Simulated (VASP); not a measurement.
# CuI: energy along a vibration (SMASS = -2)

CuI, Imm2 (no. 44), 2 atoms in the cell. R2SCAN, energy along a line of displacements; PAW potentials I, Cu (PBE set).

Space group without the displacement: F-43m (no. 216); Mode: optical mode at Gamma along x; Step along the mode (Å): 0.01.

## Input

INCAR:
```
METAGGA  = R2SCAN         # meta-GGA
LMIXTAU  = True         
PREC     = Accurate       # precision mode
ENCUT    = 450            # plane-wave cutoff, eV
EDIFF    = 1E-7           # SCF threshold, eV
ALGO     = Normal         # electronic algorithm
LREAL    = False          # projectors in reciprocal space
LASPH    = True           # aspherical terms in the spheres
ISMEAR   = 0              # smearing method
SIGMA    = 0.03           # smearing width, eV
ISYM     = 0            
LWAVE    = False          # write WAVECAR
LCHARG   = False          # write CHGCAR
IBRION   = 0              # ionic algorithm
SMASS    = -2           
POTIM    = 1              # step
NSW      = 9              # ionic steps
NELMIN   = 4            
IWAVPR   = 11           
KPAR     = 2             
```

KPOINTS:
```
Automatic mesh
0
Gamma
  7 7 7
  0 0 0
```

POSCAR:
```
CuI
1.0
    0.0000000000      3.0315000000      3.0315000000
    3.0315000000      0.0000000000      3.0315000000
    3.0315000000      3.0315000000      0.0000000000
I Cu
1 1
Direct
    0.0022012968     -0.0022012968     -0.0022012968
    0.2456039027      0.2543960973      0.2543960973

    0.0033366156   0.0000000000   0.0000000000
   -0.0066633844   0.0000000000   0.0000000000
```

Commands:
```
cat potpaw_PBE.64/I/POTCAR potpaw_PBE.64/Cu/POTCAR > POTCAR
mpirun -np 2 vasp_std > vasp.out
```

## Result

- Harmonic frequency (THz, negative if unstable): 3.89
- Force constant (eV/Å²): 2.63

Energy along the mode:

| Displacement (Å) | Energy (meV) |
|---|---|
| -0.040 | 2.015 |
| -0.030 | 1.157 |
| -0.020 | 0.524 |
| -0.010 | 0.133 |
| 0.000 | 0.000 |
| 0.010 | 0.131 |
| 0.020 | 0.519 |
| 0.030 | 1.149 |
| 0.040 | 2.003 |

OSZICAR:
```
N       E                     dE             d eps       ncg     rms          rms(c)
DAV:   1     0.635296470745E+02    0.63530E+02   -0.71547E+03  4472   0.133E+03
DAV:   2    -0.323014914433E+02   -0.95831E+02   -0.89473E+02  4552   0.257E+02
DAV:   3    -0.388868787197E+02   -0.65854E+01   -0.64454E+01  5994   0.762E+01
DAV:   4    -0.390795301598E+02   -0.19265E+00   -0.19249E+00  4852   0.121E+01
DAV:   5    -0.390879405564E+02   -0.84104E-02   -0.84101E-02  6483   0.295E+00    0.577E+00
DAV:   6    -0.360661549396E+02    0.30218E+01   -0.85404E+00  4477   0.800E+01    0.479E+00
DAV:   7    -0.357930201850E+02    0.27313E+00   -0.15003E+00  5082   0.462E+01    0.237E+00
DAV:   8    -0.358021948774E+02   -0.91747E-02   -0.59105E-01  4844   0.218E+01    0.138E+00
DAV:   9    -0.357193011689E+02    0.82894E-01   -0.19601E-01  5614   0.117E+01    0.228E-01
DAV:  10    -0.357878512882E+02   -0.68550E-01   -0.25480E-02  4472   0.173E+00    0.117E-01
DAV:  11    -0.357881477205E+02   -0.29643E-03   -0.71513E-04  5666   0.335E-01    0.592E-02
DAV:  12    -0.357876230462E+02    0.52467E-03   -0.13064E-03  5382   0.110E+00    0.832E-02
[... left out ...]
[... last step whole ...]
       N       E                     dE             d eps       ncg     rms          rms(c)
DAV:   1    -0.357875161325E+02    0.15430E-02   -0.27612E-01  4472   0.415E+00    0.621E-02
DAV:   2    -0.357881045090E+02   -0.58838E-03   -0.32567E-03  6096   0.703E-01    0.245E-02
DAV:   3    -0.357882033177E+02   -0.98809E-04   -0.17706E-04  5874   0.236E-01    0.119E-02
DAV:   4    -0.357882046492E+02   -0.13314E-05   -0.68268E-06  6720   0.406E-02    0.821E-03
DAV:   5    -0.357882042292E+02    0.41999E-06   -0.30096E-06  6631   0.211E-02    0.141E-03
DAV:   6    -0.357882043338E+02   -0.10464E-06   -0.37008E-07  4692   0.698E-03    0.783E-04
DAV:   7    -0.357882043381E+02   -0.43040E-08   -0.62484E-08  3256   0.325E-03
      9 T=  1698. E= -.35568777E+02 F= -.35788204E+02 E0= -.35788204E+02  EK= 0.21943E+00 SP= 0.00E+00 SK= 0.00E+00
```

VASP 6.6.1 took 1015 s on 2 cores (Intel Xeon Platinum 8259CL @ 2.50GHz (Skylake/Cascade Lake)), a shared host.
